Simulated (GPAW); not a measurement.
**TiSe2: relaxation of cell and atoms with revPBE+D3(BJ)**

TiSe2:

```
Se Ti
1.0
     3.53600    0.00000    0.00000
    -1.76800    3.06227    0.00000
     0.00000    0.00000    6.00400
Se Ti
2 1
Cartesian
  1.7680 1.0208 4.4718
  0.0000 2.0415 1.5322
  0.0000 0.0000 0.0000
```

* Program: GPAW 26.7.0
* Task: relaxation of cell and atoms
* Functional: revPBE
* Dispersion: D3(BJ)
* Potentials or basis: the program's PAW data sets (release 1.2.1) made for this functional
* Cutoff: 600 eV
* Basis: pw
* k mesh: 6 × 6 × 3
* Occupations: fermi-dirac, width 0.05 eV
* Spin: no spin polarisation
* Maxiter: 150
* Optimizer: BFGS
* Fmax: 0.02 eV/Å
* Max steps: 60

```
Relaxed volume                         : 19.71 Å³/atom
Relaxed cell                           : a = 3.450 Å, b = 3.450 Å, c = 5.737 Å, α = 90.00°, β = 90.00°, γ = 120.00°
Space group after relaxing (to 0.05 Å) : P-3m1 (No. 164)
Energy gained by relaxing              : 22.9 meV/atom
Ionic steps                            : 9
Pressure after relaxing                : -0.1 GPa
Largest force after relaxing           : 0.014 eV/Å
Band gap on the k mesh                 : none (metal or under the smearing width)
Dispersion energy per atom             : -0.905 eV
```

Forces in eV/Å, atoms in the order of the input:
```
Se   0.000  0.000  0.014
Se   0.000  0.000 -0.014
Ti   0.000  0.000  0.000
```

The path:
```csv
step,energy change (eV),largest force (eV/Å),pressure (GPa),volume (Å³)
1,0.0000,0.2118,-2.91,65.01
2,-0.0077,0.2275,-2.63,64.65
3,-0.0501,0.3283,1.02,60.24
4,-0.0535,0.2591,0.65,60.31
5,-0.0604,0.0248,-0.41,60.10
6,-0.0614,0.0542,-0.52,60.03
7,-0.0665,0.1470,-0.70,59.44
8,-0.0682,0.1014,-0.44,59.22
9,-0.0688,0.0137,-0.07,59.14
```

Final structure:
```cif
data_structure
_symmetry_space_group_name_H-M 'P 1'
_symmetry_Int_Tables_number 1
_cell_length_a 3.4500
_cell_length_b 3.4500
_cell_length_c 5.7372
_cell_angle_alpha 90.000
_cell_angle_beta 90.000
_cell_angle_gamma 120.000
_cell_volume 59.14
loop_
_atom_site_label
_atom_site_type_symbol
_atom_site_fract_x
_atom_site_fract_y
_atom_site_fract_z
_atom_site_occupancy
Se1 Se 0.66667 0.33333 0.72773 1
Se2 Se 0.33333 0.66667 0.27227 1
Ti1 Ti 0.00000 0.00000 0.00000 1
```

Levels at points of the mesh, in eV from the Fermi level:
| k point | band 8 | band 9 | band 10 | band 11 | band 12 | band 13 | band 14 | band 15 | band 16 | band 17 |
| --- | --- | --- | --- | --- | --- | --- | --- | --- | --- | --- |
| (0.00, 0.00, 0.00) | -2.19 | -2.19 | 0.59 | 0.61 | 0.62 | 0.62 | 0.71 | 0.71 | 3.31 | 3.31 |
| (0.50, 0.50, 0.00) | -3.92 | -3.05 | -2.88 | -2.18 | -1.48 | 0.08 | 1.64 | 2.07 | 3.32 | 3.96 |

Run time: 72 s on 1 thread of Intel(R) Xeon(R) 6975P-C (Granite Rapids), with other jobs on the host, peak memory 0.25 GiB.

Caveat: the real-space grid changes only in steps as the cell moves.
